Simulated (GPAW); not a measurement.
# La (Im-3m) in GPAW: a series of runs, part 3 of 3

GPAW 26.7.0. Earlier steps stand in the parts before.

### 5 Band structure, PBE

The input, run.py:

```python
from ase.dft.bandgap import bandgap
from ase.io import write
from ase.spacegroup import crystal
from gpaw import GPAW

# La 2a
atoms = crystal(['La'],
                basis=[[0.0, 0.0, 0.0]],
                spacegroup=229, setting=1,  # Im-3m
                cellpar=[4.24766214, 4.24766214, 4.24766214, 90.0, 90.0, 90.0],
                primitive_cell=True)

calc = GPAW(mode='fd',
            h=0.2,
            xc='PBE',
            kpts={'size': (7, 7, 7), 'gamma': True},
            occupations={'name': 'fermi-dirac', 'width': 0.05},
            nbands=16,
            convergence={'density': 1e-05, 'energy': 1e-05},
            maxiter=150,
            txt='gpaw.txt')
atoms.calc = calc
energy = atoms.get_potential_energy()
forces = atoms.get_forces()
calc.write('gs.gpw')
write('result.traj', atoms)
print(f'Energy: {energy:.6f} eV')
print('Forces (eV/A):')
print(forces.round(4))
print('Fermi level:', round(calc.get_fermi_level(), 4), 'eV')
print(f'Gap: {bandgap(calc)[0]:.4f} eV, direct: {bandgap(calc, direct=True)[0]:.4f} eV')

path = atoms.cell.bandpath('GHNGPH,PN', npoints=80, eps=1e-4)
bs_calc = calc.fixed_density(kpts=path, symmetry='off', nbands=26,
                             convergence={'bands': 'CBM+6.0', 'eigenstates': 1e-6}, txt='bands.txt')
bs = bs_calc.band_structure()
bs.write('bs.json')
print(f'Gap on the path: {bandgap(bs_calc)[0]:.4f} eV')
```

Potentials or basis: GPAW PAW data sets (gpaw-data 1.2.1), fd.

On the command line:

```
$ OMP_NUM_THREADS=1 python run.py
```

gpaw.txt:

```text
__  _  _
 | _ |_)|_||  |
 |__||  | ||/\| - 26.7.0

Input parameters:
  mode=FD(),
  convergence={'density': 1e-05, 'energy': 1e-05},
  h=0.2,
  kpts=MonkhorstPack(size=(7, 7, 7), gamma=True),
  maxiter=150,
  nbands=16,
  occupations=Occupations(name='fermi-dirac', width=0.05),
  xc=XC(name='PBE')

Diagonalizing LCAO Hamiltonian
Converting LCAO to fd mode

       La

Atoms  # Å, Bohr magnetons
|   | symbol |        x |        y |        z |    initial magnetic moments |
|---|--------|----------|----------|----------|-----------------------------|
| 0 |     La | 0.000000 | 0.000000 | 0.000000 | ( 0.0000,  0.0000,  0.0000) |

Unit cell  # Å
| periodic |         x |         y |         z |  lengths |     angles |
|----------|-----------|-----------|-----------|----------|------------|
|      yes | -2.123831 |  2.123831 |  2.123831 | 3.678583 | 109.471221 |
|      yes |  2.123831 | -2.123831 |  2.123831 | 3.678583 | 109.471221 |
[... 177 lines left out ...]
|iter:  10| |   -4.556579c| -6.13 | -5.45c|
|iter:  11| |   -4.556578c| -6.57 | -5.90c|
|iter:  12| |   -4.556578c| -7.08 | -6.38c|
|iter:  13| |   -4.556578c| -7.50c| -6.44c|

Converged in 13 steps
Energy contributions relative to reference atoms: (reference = -231113.122721)

Energy contributions:
  Kinetic:           5.726040
  Coulomb:          -2.976228
  Zero:             -0.127409
  External:          0.000000
  Xc:               -7.164691
  Entropy:          -0.028580
  Spinorbit:         0.000000
  ----------------------------
  Free energy:      -4.570868
  Extrapolated:     -4.556578

dipole moment: (-13.636660, -13.636660, -13.636660)  # |e|*Ang

Fermi level: 9.385
Eigenvalues  # (at kpt = [0.000, 0.000, 0.000])
| band index |      eig [eV] | occ [0-2] |
|------------|---------------|-----------|
|          0 |       -23.582 |     2.000 |
|          1 |        -6.588 |     2.000 |
|          2 |        -6.584 |     2.000 |
|          3 |        -6.584 |     2.000 |
|          4 |         6.136 |     2.000 |
|          5 |        10.818 |     0.000 |
|          6 |        10.818 |     0.000 |
|          7 |        10.821 |     0.000 |
|          8 |        10.842 |     0.000 |
|          9 |        10.846 |     0.000 |
|         10 |        10.846 |     0.000 |
|         11 |        11.446 |     0.000 |
|         12 |        11.446 |     0.000 |
|        ... |               |           |
|         15 |        13.007 |     0.000 |

No gap
No difference between direct/indirect transitions

Forces  # eV/Ang
|       x |       y |       z |
|---------|---------|---------|
| 0.00000 | 0.00000 | 0.00000 |  # La   0

# Writing to gs.gpw (mode='')
```

stdout:

```text
Energy: -4.556578 eV
Forces (eV/A):
[[0. 0. 0.]]
Fermi level: 9.3851 eV
Gap: 0.0000 eV, direct: 0.0000 eV
Gap on the path: 0.0000 eV
```

bands.txt:

```text
Diagonalizing LCAO Hamiltonian
Converting LCAO to fd mode
convergence criteria:
- Maximum integral of absolute [eigenst]ate change: 1e-06 eV^2 / valence electron
maximum number of iterations: 150

SCF iterations
|iter     | |      energy | eigst |  dens |
|---------|-|-------------|-------|-------|
|iter:   1| |             | +0.61 |       |
[... 89 lines left out ...]
         [ 0.19444444,  0.19444444,  0.30555556],
         [ 0.16666667,  0.16666667,  0.33333333],
         [ 0.13888889,  0.13888889,  0.36111111],
         [ 0.11111111,  0.11111111,  0.38888889],
         [ 0.08333333,  0.08333333,  0.41666667],
         [ 0.05555556,  0.05555556,  0.44444444],
         [ 0.02777778,  0.02777778,  0.47222222],
         [ 0.        ,  0.        ,  0.5       ]])),
  maxiter=150,
  nbands=26,
  occupations=Occupations(name='fermi-dirac', width=0.05),
  symmetry=Symmetry(point_group=False, time_reversal=False),
  xc=XC(name='PBE')
```

Wall time 54 s (1 thread of Arm Neoverse V2, shared host); peak memory 0.35 GiB.

Results:

```yaml
Free_energy: -4.5709 eV
Band_gap_along_the_path: none (metal or under the smearing width)
```

Levels at the corners of the path, in eV from the Fermi level:
```
point  band 1  band 2  band 3  band 4  band 5  band 6  band 7  band 8  band 9  band 10
    Γ  -32.97  -15.97  -15.97  -15.97   -3.25    1.43    1.43    1.44    1.46     1.46
    H  -32.65  -16.82  -16.82  -16.82   -1.81   -1.81    1.49    1.66    1.66     1.66
    N  -32.78  -17.23  -16.36  -15.99   -1.79   -0.19    1.43    1.48    1.68     1.98
    Γ  -32.97  -15.97  -15.97  -15.97   -3.25    1.43    1.43    1.44    1.46     1.46
    P  -32.77  -16.63  -16.63  -16.63    0.37    0.37    0.37    1.61    1.83     1.83
    H  -32.65  -16.82  -16.82  -16.82   -1.81   -1.81    1.49    1.66    1.66     1.66
    P  -32.77  -16.63  -16.63  -16.63    0.37    0.37    0.37    1.61    1.83     1.83
    N  -32.78  -17.23  -16.36  -15.99   -1.79   -0.19    1.43    1.48    1.68     1.98
```

Caveat: one-centre terms of the f shell are cut off; the real-space grid adds noise to forces; this data set isn't filtered on real-space grids, so forces and energies are noisy; spin-orbit coupling is left out, which moves the levels of the heavy elements.

### 6 Overview

```csv
task,level,potentials or basis,spin,k mesh,cutoff (eV),hybrids on these orbitals,band path,band points,spin axis theta (degrees),spin axis phi (degrees),grid spacing,pressure (GPa)
equation of state,r2SCAN+D3(BJ),"GPAW PAW data sets (gpaw-data 1.2.1), pw",off,7 × 7 × 7,800,-,-,-,-,-,-,-
one-shot levels on a semilocal density,PBE,"GPAW PAW data sets (gpaw-data 1.2.1), pw",off,6 × 6 × 6,600,"["HSE06", "B3LYP", "HSE03"]",-,-,-,-,-,0.5
band structure,LDA,"the program's PAW data sets (release 1.2.1) made for this functional, pw","SOC, no magnetisation",7 × 7 × 7,800,-,"GHNGPH,PN",80,90,45,-,-3.5
band structure,PBE,"GPAW PAW data sets (gpaw-data 1.2.1), fd",off,7 × 7 × 7,-,-,"GHNGPH,PN",80,-,-,0.2 Å,-
```

Alike in all rows: cell as given; smearing fermi-dirac 0.05 eV.

Caveats: one-centre terms of the f shell are cut off; the PAW data sets were made with another functional, which shifts forces and pressure a little (some runs); the cutoff is short for stress and forces, so pressures can be off by a GPa or more (some runs); one-shot exact exchange on a metal's smeared states is rough (some runs); spin-orbit coupling was added after a scalar SCF, so levels and gaps hold it while energy, forces, pressure and moments don't (some runs).

Total energies depend on the potentials used, so only differences within one code and one set of settings carry meaning.
